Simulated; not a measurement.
**Al2O3: one atom moved along a line**

The calculation used DFT LDA, scalar-relativistic, plane waves, PAW. The runs took a 420 eV cutoff, a Γ-centred 12×12×4 mesh and Gaussian smearing (0.05 eV). No spin polarisation. Energies are free energies at this smearing, counted from the undisturbed cell; pressure is positive in compression.

Reference structure (relaxed at this level; this form isn't the usual structure):

```
Al O
1.0
     2.83811    0.00000    0.00000
    -1.41905    2.45787    0.00000
     0.00000    0.00000    9.33995
Al O
2 3
Direct
  0.00000 0.00000 0.14696
  0.00000 0.00000 0.85304
  0.33333 0.66667 0.21842
  0.66667 0.33333 0.00000
  0.33333 0.66667 0.78158
```

The cell holds layers and no dispersion correction was added, so their binding is poorly described.

Atom 1 (Al) is moved by x along the Cartesian unit vector (0.000, -0.767, -0.642); the cell and all other atoms stay fixed.

```tsv
x (Å)	ΔE (meV/cell)	force along x on the moved atoms (eV/Å)	pressure (GPa)	gap on the mesh (eV)
-0.3000	1425.6	11.78	8.4	4.22
-0.2250	714.4	7.41	4.6	4.77
-0.1500	285.3	4.19	2.2	5.13
-0.0750	64.7	1.80	0.7	5.23
0.0000	0.0	0.00	0.0	5.18
0.0750	?	-1.42	?	4.96
0.1500	207.0	-2.61	0.2	4.58
0.2250	444.9	-3.73	1.0	3.86
0.2625	595.7	?	1.5	?
0.3000	?	-4.93	2.2	?
```

(1) Give the withheld values.

## Answers

(1) ΔE (meV/cell) at x (Å) = 0.0750: 55.1; pressure (GPa) at x (Å) = 0.0750: -0.2; force along x on the moved atoms (eV/Å) at x (Å) = 0.2625: -4.31; gap on the mesh (eV) at x (Å) = 0.2625: 3.45; ΔE (meV/cell) at x (Å) = 0.3000: 768.9; gap on the mesh (eV) at x (Å) = 0.3000: 3.04.

Cost: 10 runs of about 2.6 core-minutes in all, on Intel Xeon Platinum 8259CL (Skylake/Cascade Lake) (shared hosts).